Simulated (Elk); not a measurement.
**Momentum density of ZnAg (Pm-3m)**

```yaml
crystal:
  lattice:
    - [3.15600, 0.00000, 0.00000]
    - [0.00000, 3.15600, 0.00000]
    - [0.00000, 0.00000, 3.15600]
  atoms:
    - { symbol: Zn, position: [0.50000, 0.50000, 0.50000] }
    - { symbol: Ag, position: [0.00000, 0.00000, 0.00000] }
```

The conventional cell has a = 3.156 Å, b = 3.156 Å, c = 3.156 Å, α = 90.00°, β = 90.00°, γ = 90.00°. Around Zn (atom 1) lie 8 Ag at 2.73 Å. Ag (atom 2) has 8 Zn at 2.73 Å as nearest neighbours.

Level of theory, where no other is named: LDA, all-electron APW+lo in Elk 11.2.3 with local patches, scalar-relativistic. k mesh 8×8×8, Fermi-Dirac smearing of 0.027 eV, RKmax 7.5. Cell and positions are as listed in the database, not relaxed.

The momentum density of the 37 electrons in bands (cores left out) is summed up to 8 bohr⁻¹ and integrated over planes: J(p) = ∬ ρ(p) d²p⊥, in electrons a cell per bohr⁻¹, impulse approximation, no correlation correction.

What are the directional profiles (Cartesian directions)?

```csv
p (bohr⁻¹),J[100],J[110],J[111]
0.00,10.211,10.059,10.114
0.25,9.860,9.854,9.838
0.50,8.876,8.921,8.830
0.75,7.388,7.371,7.382
1.00,6.559,6.553,6.583
1.25,5.748,5.758,5.785
1.50,4.877,4.844,4.926
1.75,4.022,4.094,4.047
2.00,3.335,3.365,3.255
2.25,2.731,2.670,2.696
2.50,2.183,2.172,2.202
2.75,1.720,1.741,1.763
3.00,1.363,1.363,1.386
3.25,1.102,1.099,1.074
3.50,0.885,0.885,0.870
3.75,0.710,0.703,0.706
4.00,0.567,0.570,0.574
```

How many electrons have |p| along the first direction under 4 bohr⁻¹?

Twice the area under J[100] is 33.37 (the cutoff trims the planes, and the coarse grid in p adds an error of a per cent or so) of 37; the rest lies at higher momentum, in the tails that orthogonality to the cores and any tightly bound shells give, or beyond the cutoff.

Known limits: this read-out of Elk was held against a second program or published values on a few crystals only; momentum cutoff trims the tails of tight shells; anisotropy of a metal carries mesh noise.

The Elk run behind this (2 atoms in its input, one SCF iteration) took 33 s on one thread of AMD EPYC 9R45 (Zen 5). Launch command: `OMP_NUM_THREADS=1 elk`. The host was shared with other jobs.
